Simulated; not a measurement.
LiVS$_{2}$: from the end of a run back to its start

System: LiVS$_{2}$, a measured crystal structure (space group P-3m1, primitive cell doubled); the cell holds 8 atoms. Source: COD entry 1528269; it may be a high-temperature, high-pressure or metastable form.

```
S Li V
1.0
    -1.69015    2.92743    6.13810
     3.38030    0.00000    6.13810
     1.69015    2.92743    0.00000
S Li V
4 2 2
Direct
  0.28417 0.95083 0.38250
  0.78417 0.45083 0.88250
  0.21583 0.54917 0.11750
  0.71583 0.04917 0.61750
  0.25000 0.25000 0.75000
  0.75000 0.75000 0.25000
  0.00000 0.00000 0.00000
  0.50000 0.50000 0.50000
```

Site labels below count the atoms in this order, from 1.

Level of theory: development build ahead of 0.2.0, DFT, PBE+U, PAW, plane waves, scalar-relativistic.

```yaml
Hubbard_term_Dudarev_form: U − J = 5.3 eV on V d, on Löwdin-orthonormalised all-electron atomic orbitals
Plane-wave_cutoff: 420 eV
k-point_mesh: 4×4×6 (Γ-centred)
Occupations: Fermi–Dirac smearing, 0.02 eV
Valence_electrons: 56
```

Site moments are integrals over atomic spheres and don't add up to the total.

A static U favours moments and orbital order; the result depends on U and need not be the measured state.

The mesh has less symmetry than the lattice, which lowers the symmetry of the run.

In a plain SCF nothing is tried after convergence. By default the program goes on after convergence only on a hint of a lower state. With a search on, the program may also reshape the start on open shells.

One run gave this history:

| iteration | Harris–Foulkes energy + 9841 (eV) | largest residual (eV) | M (μB) | absolute moment (μB) |
| --- | --- | --- | --- | --- |
| 1 | 0.6280 | 1.09e+01 | 2.56 | 3.66 |
| 2 | 0.5392 | 2.31e+00 | 1.61 | 3.61 |
| 3 | -0.0063 | 1.80e+00 | 2.19 | 3.94 |
| 4 | -0.4495 | 1.23e+00 | 1.30 | 3.94 |
| 5 | -0.9310 | 8.65e-01 | 1.75 | 4.31 |
| 6 | -1.2828 | 3.76e-01 | 1.67 | 4.39 |
| 9 | -1.8445 | 2.98e-02 | 1.34 | 4.58 |
| 13 | -2.0690 | 1.74e+00 | 0.51 | 4.96 |
| 17 | -2.5982 | 2.31e-01 | 0.03 | 4.91 |
| 21 | -2.6898 | 3.51e-02 | 0.16 | 5.02 |
| 25 | -2.6827 | 1.55e-02 | 0.17 | 5.08 |
| 28 | -2.6813 | 2.00e-02 | 0.17 | 5.09 |
| 32 | -2.6746 | 6.74e-03 | 0.21 | 5.11 |
| 36 | -2.7256 | 2.06e-01 | 0.09 | 4.92 |
| 40 | -2.6549 | 6.19e-02 | 0.21 | 5.07 |
| 44 | -3.0439 | 2.44e-04 | 0.00 | 4.57 |
| 48 | -3.0642 | 2.00e-06 | 0.00 | 4.58 |
| 52 | -3.0642 | 3.02e-09 | 0.00 | 4.58 |

It ended antiferromagnetic, site moments V7 -1.80, V8 1.80 μB, total 0.00 μB per cell, a gap of 1.21 eV on the k-mesh.

Task: These set-ups ended in different states. Which one gave the run above?
A. opposed moments +-, plain SCF [V7 2.00, V8 -2.00 μB]
B. usual moments times 0.4, signs ++, plain SCF [V7 0.80, V8 0.80 μB]
C. a moment on one site alone, plain SCF [V8 2.00 μB]
D. parallel moments, default search for lower states [V7 2.00, V8 2.00 μB]

Result: C. The others ended as follows, with energies against this run: “usual moments times 0.4, signs ++, plain SCF” ferromagnetic, +5.7 meV/atom; “opposed moments +-, plain SCF” antiferromagnetic, -1.0 meV/atom; “parallel moments, default search for lower states” ferromagnetic, +2.0 meV/atom.

Timing: 4 timed runs behind this (inputs of 8 atoms) took 64 s to 10 min of wall time each, on 2 threads of Arm Neoverse N1. Launch command: `dft run input.yaml --threads 2 --pin off --max-ram 5120MiB --backend cpu --events-out ev --progress --plain --runs-dir out`. The hosts were shared with other jobs, which can slow a run.
